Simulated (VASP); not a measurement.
Set up this calculation in VASP 6.6.1, as an ASE script.

- Task: band structure
- Functional: optB88-vdW
- Potentials or basis: VASP PAW PBE potentials, release 64 (Te, Cd)
- Cutoff: 520 eV
- k mesh: 7 × 7 × 4
- Occupations: gaussian, width 0.1 eV
- Spin: no spin polarisation
- Further INCAR settings: ALGO = Fast; EDIFF = 1.00e-06; NBANDS = 26; ISYM = 0

The structure of CdTe lies in CdTe.cif:

```cif
data_CdTe
_cell_length_a 4.67575241
_cell_length_b 4.67575241
_cell_length_c 7.63690300
_cell_angle_alpha 90.00000000
_cell_angle_beta 90.00000000
_cell_angle_gamma 119.35756683
_space_group_name_H-M_alt 'P1'
_space_group_name_Hall 'P 1'
_space_group_IT_number 1
loop_
_space_group_symop_operation_xyz
'x,y,z'
loop_
_atom_site_label
_atom_site_type_symbol
_atom_site_symmetry_multiplicity
_atom_site_Wyckoff_symbol
_atom_site_fract_x
_atom_site_fract_y
_atom_site_fract_z
_atom_site_occupancy
Te1 Te 1 a 0.1821900000 0.8178100000 0.6248270000 1
Te2 Te 1 a 0.8178100000 0.1821900000 0.1248270000 1
Cd1 Cd 1 a 0.8484730000 0.1515270000 0.5001730000 1
Cd2 Cd 1 a 0.1515270000 0.8484730000 0.0001730000 1
```

Measurements of this composition are mostly on another form, of space group No. 216.

These files were run (other wordings do the same):

run.py

```python
from ase.calculators.vasp import Vasp
from ase.dft.bandgap import bandgap
from ase.io import read

atoms = read('CdTe.cif')
calc = Vasp(
    directory='calc',
    xc='optb88-vdw',
    pp='PBE',
    setups='recommended',
    prec='Accurate',
    encut=520,
    ediff=1e-06,
    ismear=0,
    sigma=0.1,
    lreal=False,
    lasph=True,
    nelm=60,
    algo='Fast',
    isif=2,
    lwave=False,
    lcharg=True,
    kpts=[7, 7, 4],
    gamma=True,
    nbands=26,
)
atoms.calc = calc

print('energy (eV):', atoms.get_potential_energy())
print('free energy (eV):', atoms.get_potential_energy(force_consistent=True))
efermi = calc.get_fermi_level()
print('Fermi level (eV):', efermi)
path = atoms.cell.bandpath(npoints=60, eps=1e-4)
print('path:', path.path)
calc.set(kpts=path.kpts, reciprocal=True, icharg=11, isym=0, lcharg=False)
calc.calculate(atoms)
print('gap on the path (eV):', bandgap(calc, efermi=efermi)[0])
print('direct gap on the path (eV):', bandgap(calc, efermi=efermi, direct=True)[0])
```

Potentials or basis: VASP PAW PBE potentials, release 64 (Te, Cd).

Command:

```bash
$ python run.py
```

It gave:

- Band gap along the path: 0.46 eV, direct

Caveat: the log is that of the step along the path at fixed density, whose energy, stress, charges and moments have no meaning; spin-orbit coupling is left out, which moves the levels of the heavy elements.

Run time: 3.2 min on 1 thread of Intel(R) Xeon(R) 6975P-C (Granite Rapids), with other jobs on the host, peak memory 0.77 GiB.
